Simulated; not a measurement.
# InSe: the effect of functional

Crystal: InSe.

```
CELL_PARAMETERS angstrom
5.78729 -2.04086 0.00000
5.78729 2.04086 0.00000
-1.71167 0.00000 4.73932
ATOMIC_POSITIONS crystal
In 0.88820 0.88820 0.04684
In 0.11180 0.11180 0.95316
Se 0.66093 0.66093 0.66896
Se 0.33907 0.33907 0.33104
```

The cell comes from a database or a generator and needn't be the stable form of this composition.

The cell isn't the ideal one: volume scaled by 0.98.

Alike in all runs:

```yaml
Program: an electronic-structure code
Task: single point
Potentials_or_basis: all-electron LAPW, scalar-relativistic
Cutoff: 244 eV (chosen from the basis error)
Basis_error_allowed: 0.002 eV/atom
k_mesh: 7 × 7 × 6
Occupations: fermi-dirac, width 0.05 eV
Spin: no spin polarisation
```

```tsv
functional	gap on the mesh (eV)	pressure (GPa)	largest force (eV/Å)
LDA	1.03	-1.8	0.06
PBEsol	?	?	?
r2SCAN	1.55	1.0	0.16
```

What does the run with functional PBEsol give?

gap on the mesh 1.11 eV; pressure -0.1 GPa; largest force 0.23 eV/Å.

Caveats: spin-orbit coupling is left out, which moves the levels of the heavy elements; an odd mesh through Γ misses points on the zone boundary, where band edges often lie.

Wall times with 4 atoms in the input: LDA single point, 62 s; PBEsol single point, 66 s; r2SCAN single point, 69 s. They ran on 2 threads of Arm Neoverse V1. Each time covers all that its run computed. The hosts were shared, so the times are rough. The program was a development build.
